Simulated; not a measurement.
K: relaxation of cell and atoms with r2SCAN

Crystal: K.

```xyz
1
Lattice="0.0000 3.3919 3.3919 3.3919 0.0000 3.3919 3.3919 3.3919 0.0000" Properties=species:S:1:pos:R:3 pbc="T T T"
K     0.0000    0.0000    0.0000
```

This isn't the form of K at room conditions, which is bcc.

* Program: an electronic-structure code
* Task: relaxation of cell and atoms
* Functional: r2SCAN
* Potentials or basis: built-in PAW
* Cutoff: 500 eV (not typed: the program's choice for these potentials)
* k mesh: 7 × 7 × 7
* Occupations: fermi-dirac, width 0.05 eV
* Spin: no spin polarisation
* Target pressure: 30 GPa
* Target pressure (GPa): 30

| Property | Result |
| --- | --- |
| Relaxed volume | 22.13 Å³/atom |
| Relaxed cell | a = 3.151 Å, b = 3.151 Å, c = 3.151 Å, α = 60.00°, β = 60.00°, γ = 60.00° |
| Space group after relaxing (to 0.05 Å) | Fm-3m (No. 225) |
| Energy change on relaxing (the enthalpy is what falls) | +2276.7 meV/atom |
| Ionic steps | 11 |
| Pressure after relaxing | 30.0 GPa |
| Band gap on the k mesh | none (metal or under the smearing width) |

The path:
| step | energy change (eV) | largest force (eV/Å) | volume (Å³) |
| --- | --- | --- | --- |
| 1 | 0.0000 | 0.0000 | 78.05 |
| 2 | 0.0144 | 0.0000 | 67.18 |
| 3 | 0.0793 | 0.0000 | 57.37 |
| 4 | 0.2178 | 0.0000 | 48.57 |
| 5 | 0.4615 | 0.0000 | 40.71 |
| 6 | 0.8534 | 0.0000 | 33.77 |
| 7 | 1.4441 | 0.0000 | 27.65 |
| 8 | 2.2395 | 0.0000 | 22.32 |
| 9 | 2.2840 | 0.0000 | 22.08 |
| 10 | 2.2756 | 0.0000 | 22.13 |
| 11 | 2.2767 | 0.0000 | 22.13 |

Final structure:
```
K
1.0
     0.00000    2.22829    2.22829
     2.22829    0.00000    2.22829
     2.22829    2.22829    0.00000
K
1
Direct
  0.00000 0.00000 0.00000
```

Levels at points of the mesh, in eV from the Fermi level:
```csv
k point,band 3,band 4,band 5,band 6,band 7,band 8
"(0.00, 0.00, 0.00)",-16.35,-16.35,-3.32,4.50,4.50,4.50
```

It took 17 s on 2 threads of Arm Neoverse V1, with other jobs on the host, peak memory 0.49 GiB.

Caveat: the volume moved by over 15 %; the plane-wave basis is chosen anew once the cell has moved, so the energies of steps on either side of that aren't comparable; the PAW data sets come from PBE, with cores solved anew for the run's functional, which leaves a small shift of forces and pressure.
